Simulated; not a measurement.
**FeGe$_{2}$: computed properties**

Method: DFT PBE, scalar-relativistic, plane waves, PAW.

Settings: cutoff 420 eV, Γ-centred mesh 10×10×10 on the computed 6-atom cell, Gaussian smearing of 0.10 eV; collinear spin from starting moments 1.48 1.48 0 0 0 0 μB.

The structure is relaxed at this level of theory with its symmetry kept. Whether it is the stable form of this composition wasn't checked.

```
Fe Ge
1.0
    -2.95556    2.95556    2.47068
     2.95556   -2.95556    2.47068
     2.95556    2.95556   -2.47068
Fe Ge
2 4
Direct
  0.75000 0.75000 0.00000
  0.25000 0.25000 0.00000
  0.15619 0.65619 0.81238
  0.34381 0.15619 0.50000
  0.65619 0.84381 0.50000
  0.84381 0.34381 0.18762
```

- Space group: I4/mcm (No. 140)
- Volume per atom: 14.39 Å³
- Formation energy from the elements' standard states (uncorrected): -0.061 eV/atom
- Kohn–Sham band gap: none (metal)
- Density of states at the Fermi level: 2.74 states/eV per cell
- Löwdin character within 0.5 eV of the Fermi level: Fe 3d 67 %, Ge 4p 23 %
- Bader charges (e): Fe (2 in the cell) -0.04, Ge (4 in the cell) 0.02
- Total moment: 2.43 μB per cell
- Site moments (μB; atoms counted from 1 over the whole cell): Fe (atom 1) 1.34, Fe (atom 2) 1.34, Ge (atom 3) -0.04, Ge (atom 4) -0.04, Ge (atom 5) -0.04, Ge (atom 6) -0.04

Only parallel moments were tried here.

Only this magnetic start was tried.

Cost: 1 run of about 4.5 core-minutes, on Arm Neoverse V1 (shared hosts).